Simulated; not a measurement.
GdSe:

```xyz
2
Lattice="0.0000 2.8855 2.8855 2.8855 0.0000 2.8855 2.8855 2.8855 0.0000" Properties=species:S:1:pos:R:3 pbc="T T T"
Gd    0.0000    0.0000    0.0000
Se    2.8855    2.8855    2.8855
```

| Quantity | Value |
| --- | --- |
| Program | unnamed code |
| Task | single point |
| Functional | PBE |
| Potentials or basis | built-in PAW |
| Cutoff | 420 eV (not typed: the program's choice for these potentials) |
| k mesh | 8 × 8 × 8 |
| Occupations | fermi-dirac, width 0.05 eV |
| Spin | collinear spin, ferromagnetic start |
| Starting moments | [7.0, 0.0] μB |

On this cell: pressure 3.3 GPa; largest force zero by symmetry; net moment 6.75 μB per cell; site moments Gd +6.75; Se -0.03 μB; band gap on the k mesh none (metal or under the smearing width).

The same run follows on a disturbed copy (atoms moved at random, drawn with an rms of 0.05 Å):

```xyz
2
Lattice="0.0000 2.8855 2.8855 2.8855 0.0000 2.8855 2.8855 2.8855 0.0000" Properties=species:S:1:pos:R:3 pbc="T T T"
Gd   -0.0115    0.0271   -0.0113
Se    2.8936    2.8947    2.8863
```

What changes?

The energy (extrapolated to zero smearing) moves by +1.5 meV/atom; pressure 3.3 GPa; largest force 0.211 eV/Å; net moment 6.75 μB per cell; site moments Gd +6.75; Se -0.03 μB; band gap on the k mesh none (metal or under the smearing width).

Forces on the atoms (eV/Å):
```
Gd   0.142 -0.130  0.087
Se  -0.142  0.130 -0.087
```

Caveats: spin-orbit coupling is left out, which moves the levels of the heavy elements; a cell with one magnetic atom can't hold antiferromagnetic order, which such compounds often take; without U or exact exchange the f levels are misplaced, which can shift volumes.

Time and hardware: of two timed runs behind this (PBE single point; inputs of 2 atoms), the shorter needed 4.5 s of wall time and the longer 51 s, on 2 threads of Arm Neoverse V1. Launch command: `dft run input.yaml --threads 2 --pin off --max-ram 5120MiB --backend cpu --events-out ev --progress --plain --runs-dir out`. The hosts were shared, and the program was a development build.
